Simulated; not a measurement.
Runs of the program on TiAs. The structure is hexagonal, space group P6_3/mmc (No. 194). The conventional cell has a = 3.680 Å, b = 3.680 Å, c = 6.024 Å, α = 90.00°, β = 90.00°, γ = 120.00°. As (site symmetry -6m2) has 6 Ti at 2.60 Å as nearest neighbours. Ti (site symmetry -3m) has 6 As at 2.60 Å as nearest neighbours. The cell is a database's computed one.

```csv
level,U,hubbard projectors,double counting,gap on the mesh (eV),pressure (GPa)
r2SCAN+U,Ti d U = 5 eV,ortho-atomic (the default),fll (the default),none,8.0
r2SCAN+U,Ti d U = 2 eV,ortho-atomic (the default),fll (the default),none,2.1
r2SCAN,-,-,-,none,(a)
r2SCAN+U,Ti d U = 3 eV,ortho-atomic (the default),fll (the default),none,3.7
r2SCAN+U,Ti d U = 6 eV,ortho-atomic (the default),fll (the default),none,(b)
r2SCAN+U,Ti d U = 1 eV,ortho-atomic (the default),fll (the default),none,0.9
r2SCAN+U,Ti d U = 4 eV,ortho-atomic (the default),fll (the default),none,(c)
r2SCAN+U,Ti d U = 8 eV,ortho-atomic (the default),fll (the default),none,15.4
```

Alike in all rows: task projected density of states; potentials or basis built-in PAW; no spin polarisation; cell as given; k mesh 8 × 8 × 5; cutoff (eV) 500; smearing fermi-dirac 0.05 eV.

Problem. Fill in the values left out.

Solution. (a) -0.1; (b) 10.5; (c) 5.8.

Caveats: the PAW data sets come from PBE, with cores solved anew for the run's functional, which leaves a small shift of forces and pressure; the density of states is complete only up to the lowest level of the last band computed; U without spin polarisation on a metal has little footing (some runs); the U is typed as a test and isn't derived for this compound (some runs).

A k mesh can miss the band edges, and the runs leave out spin-orbit coupling on As.

A gap of «none» marks a metal or a gap under the smearing width.

Timing: 8 timed runs behind this (inputs of 4 atoms) took 5.6 to 7 s of wall time each (median 6.7 s), on 2 threads of Intel Xeon 6975P-C (Granite Rapids). Launch command: `dft run input.yaml --threads 2 --pin off --max-ram 5632MiB --backend cpu --events-out ev --progress --plain --runs-dir out`. The hosts were shared with other jobs. The program was a development build.
